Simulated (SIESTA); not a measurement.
Crystal: ErSi.

```
Er Si
1.0
     2.09750   -5.17650    0.00000
     2.09750    5.17650    0.00000
     0.00000    0.00000    3.77900
Er Si
2 2
Direct
  0.14200 0.85800 0.25000
  0.85800 0.14200 0.75000
  0.41300 0.58700 0.25000
  0.58700 0.41300 0.75000
```

- Program: SIESTA 5.4.2
- Task: single point
- Functional: PBEsol
- Potentials or basis: PseudoDojo 0.4 standard with PseudoDojo 3+ lanthanides (4f in the core) (PBE and PBEsol files)
- Basis: DZP (energy shift 0.003 Ry; two zetas on semicore shells)
- Grid cutoff: 800 Ry
- Energy shift: 0.003 Ry
- k mesh: 7 × 7 × 7
- Occupations: fermi-dirac, width 0.05 eV
- Spin: collinear spin, ferromagnetic start
- Starting moments: [3.0, 3.0, 0.0, 0.0] μB

On this cell: pressure -0.7 GPa; largest force 1.119 eV/Å; net moment 0.00 μB per cell; band gap on the k mesh none (metal or under the smearing width).

The same run follows on a disturbed copy (atoms moved at random, drawn with an rms of 0.05 Å):

```xyz
4
Lattice="2.0975 -5.1765 0.0000 2.0975 5.1765 0.0000 0.0000 0.0000 3.7790" Properties=species:S:1:pos:R:3 pbc="T T T"
Er    2.1030    3.6660    0.9818
Er    2.0961   -3.7820    2.8647
Si    2.0685    0.9390    0.9900
Si    2.0867   -0.9626    2.8329
```

Task: What changes?

Result: The energy (extrapolated to zero smearing) moves by +33.8 meV/atom; pressure -0.1 GPa; largest force 1.825 eV/Å; net moment 0.00 μB per cell; band gap on the k mesh none (metal or under the smearing width).

Forces in eV/Å, atoms in the order of the input:
```
Er  -0.135  0.795 -0.190
Er  -0.182 -0.285  0.061
Si   0.213 -1.808 -0.124
Si   0.103  1.299  0.254
```

Stress tensor (GPa, compression positive):
```
-0.31  0.01  0.01
 0.01 -0.54  0.07
 0.01  0.07  0.64
```

Caveats: the magnetic or orbital state may not be the lowest; the potentials were made for another functional, which shifts forces and pressure; short orbitals over semicore shells can move pressures by several GPa; spin-orbit coupling is left out, which moves the levels of the heavy elements; the 4f electrons are frozen in the core as for a trivalent ion, so they carry no moment and show no levels; the basis of atomic orbitals isn't converged, which shifts pressures, moduli and gaps.

Two timed runs behind this (PBEsol single point; inputs of 4 atoms) took 8.2 min of wall time each, on one thread of Intel Xeon 6975P-C (Granite Rapids). Launch command: `siesta < ErSi.fdf > ErSi.out 2>&1`. The hosts were shared with other jobs, which can slow a run.
